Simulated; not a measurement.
## MnSnO3, settings compared

Run with:

```bash
dft run input.yaml --threads 1 --pin off --max-ram 2560MiB --backend cpu --events-out ev --progress --plain --runs-dir out
```

The input file (plane waves):

```yaml
crystal:
  lattice:
    - [0.0, -3.049773, 4.449419]
    - [2.517908, -1.720825, -4.449419]
    - [3.260389, 1.720825, 4.449419]
  atoms:
    - { symbol: Mn, position: [0.6383, 0.3617, 0.0851] }
    - { symbol: Mn, position: [0.3617, 0.6383, 0.9149] }
    - { symbol: Sn, position: [0.8488, 0.1512, 0.4536] }
    - { symbol: Sn, position: [0.1512, 0.8488, 0.5464] }
    - { symbol: O, position: [0.04, 0.557, 0.744] }
    - { symbol: O, position: [0.443, 0.227, 0.744] }
    - { symbol: O, position: [0.773, 0.96, 0.744] }
    - { symbol: O, position: [0.96, 0.443, 0.256] }
    - { symbol: O, position: [0.557, 0.773, 0.256] }
    - { symbol: O, position: [0.227, 0.04, 0.256] }
  symmetry: { tolerance: 0.0003 }
kpoints:
  mp_grid: { grid: [4, 4, 4], shift: [0, 0, 0] }
magnetization:
  spin_polarized: false
scf:
  occupations: { method: fermi_dirac }
hamiltonian:
  pseudopotentials: { kind: paw }
  xc: pbe
basis:
  ecutwfc: 420
output:
  forces: true
  stress: true
  eigenvalues: true
```

Origin of the cell: a database entry, scaled a little.

The smearing width isn't typed, so it takes its default of 0.1 eV.

Output of this run (shortened):

```
Warning: crystal.lattice misses the space group found at crystal.symmetry.tolerance 3.0e-4 in a digit that the deck types, which is why this is a warning: making the lattice exact moves one o […]
Pseudopotentials: kind: paw
Pseudopotential: Mn, paw, valence charge 15, recommended cutoff 420 eV (normal), Mn.paw
Pseudopotential: Sn, paw, valence charge 14, recommended cutoff 420 eV (normal), Sn.paw
Pseudopotential: O, paw, valence charge 6, recommended cutoff 420 eV (normal), O.paw
Functional definition: PBE
  exchange = pbe_x(kappa = kappa, mu = beta*pi^2/3)
  correlation = pbe_c(beta = beta)
Crystal: 10 atoms, lattice volume = 122.652 Å³
Basis set: ecut = 420 eV, 2375 PW (Γ), exchange–correlation on 80×80×80 points (8 copies of the dense FFT grid, shifted against one another)
Bands: 57, of which v1, the nominal top of the filled ones, is band 47 counted from 1 (46 counted from 0)
Symmetry: 6 space group operations
[… 8 lines left out …]
Initial density: superposition of atomic densities (neutral atoms: chi_scale 0, normalization atom), corrected by the library's trained network
Functional: x = pbe(κ = 0.804, μ = 0.219515), c = pbe(β = 0.066725)
SCF iter   1: F=—  HF=-23245.449159 eV  Δρ=3.67e-3  dr2=1.04e-2
SCF iter   2: F=—  HF=-23245.455558 eV  Δρ=6.30e-3  dr2=1.39e-2
SCF iter   3: F=—  HF=-23245.454204 eV  Δρ=4.77e-3  dr2=8.21e-3
SCF iter   4: F=—  HF=-23245.452857 eV  Δρ=1.89e-3  dr2=1.44e-3
SCF iter   5: F=—  HF=-23245.452596 eV  Δρ=4.82e-4  dr2=1.23e-4
SCF iter   6: F=—  HF=-23245.452575 eV  Δρ=6.74e-5  dr2=2.93e-6
SCF iter   7: F=—  HF=-23245.452587 eV  Δρ=8.71e-6  dr2=7.40e-8
SCF iter   8: F=-23245.452587 eV  HF=-23245.452587 eV  Δρ=3.18e-6  dr2=1.29e-8
SCF 1 converged in 8 iterations: F = -23245.452587 eV  dr2 = 1.29e-8
SCF converged after 8 iterations
Free energy (F): -23245.452587 eV
Harris-Foulkes:  -23245.452587 eV  (|F-HF|=2.10e-9)
Internal energy: -23245.031993 eV  (E = F + TS)
E sigma→0 (E₀):  -23245.242290 eV
Entropy (-TS):   -0.420594 eV (-42.059 meV/atom)
Fermi energy:    11.415021 eV
--- Per-component energies (eV) ---
  E_band       = -703.589332
  E_kinetic    = 2026.048303
  E_local      = -7844.841599  (includes V_loc(G=0)·N_el)
  E_nonlocal   = 723.471925
  E_hartree    = 3492.434256
  E_xc         = -1422.669378
  E_vxc        = -1033.084261  (∫ρ·V_xc dr)
  E_paw        = -11844.873569  (= ΣΔE_a)
  E_vpaw       = -1560.058458  (= ΣTr[D̂ρ^β])
  E_aug_tail   = 0.014266  (compensation charges beyond the density's cutoff)
  E_ewald      = -8374.616198
  E_smearing   = -0.420594  (= −TS)
  Σ components = -23245.452587   (vs F -23245.452587, Δ=0.00e0)
--- Forces (eV/Å), atoms counted from 1 ---
  atom   1  Mn    -1.134737    -0.598911    -0.410512
  atom   2  Mn     1.134737     0.598911     0.410512
  atom   3  Sn     0.041813     0.022069     0.015127
[… 2 lines left out …]
  atom   6  O      1.475596    -0.427455    -0.442050
  atom   7  O      0.364913     1.537895    -0.239223
  atom   8  O     -0.479692    -0.114156    -1.520649
  atom   9  O     -1.475596     0.427455     0.442050
  atom  10  O     -0.364913    -1.537895     0.239223
  max |Σ_I F_I| component: 3.05e-16 eV/Å
--- Stress (GPa, compression-positive) ---
       -8.173026      -0.748072      -0.512753
       -0.748073      -7.150509      -0.270628
       -0.512751      -0.270631      -6.941176
  P = ⅓ Tr σ = -7.4216 GPa (-74.216 kbar)
```

The same input was run again with these changes:

1. `hamiltonian.dispersion` default → d4; `kpoints.mp_grid.grid` [4, 4, 4] → [6, 6, 6]
2. `hamiltonian.xc` pbe → pbesol; `kpoints.mp_grid.grid` [4, 4, 4] → [1, 1, 1]
3. `scf.mixing.preconditioner` default → kerker; `hamiltonian.xc` pbe → lda
4. `scf.occupations.method` fermi_dirac → gaussian; `scf.occupations.width` default → 0.001; `scf.n_extra_bands` default → 2

```tsv
run	end	SCF iterations	P (GPa)	max force component (eV/Å)	moment (μB)	ΔE(σ→0) (meV/atom)
base	converged	8	-7.42	1.538	–	0
1	converged	7	-10.62	1.536	–	–
2	converged	13	-8.19	2.527	–	–
3	converged	11	-18.12	1.582	–	–
4	converged	14	-7.72	1.564	–	7.31
```

Energies are compared only where functional, datasets, charge and starting cell are the same.

Not properties of the system: run 2 (too coarse or loose: `kpoints.mp_grid.grid` = [1, 1, 1]).

Caveats of the base run: no spin polarisation, so a magnetic state may lie lower; the k mesh is coarse if the cell is a metal.

Time of the base run: 5.8 s on 1 thread of Intel(R) Xeon(R) Platinum 8375C CPU @ 2.90GHz (Ice Lake) (shared host), peak memory 0.48 GiB, from the program's own first density.
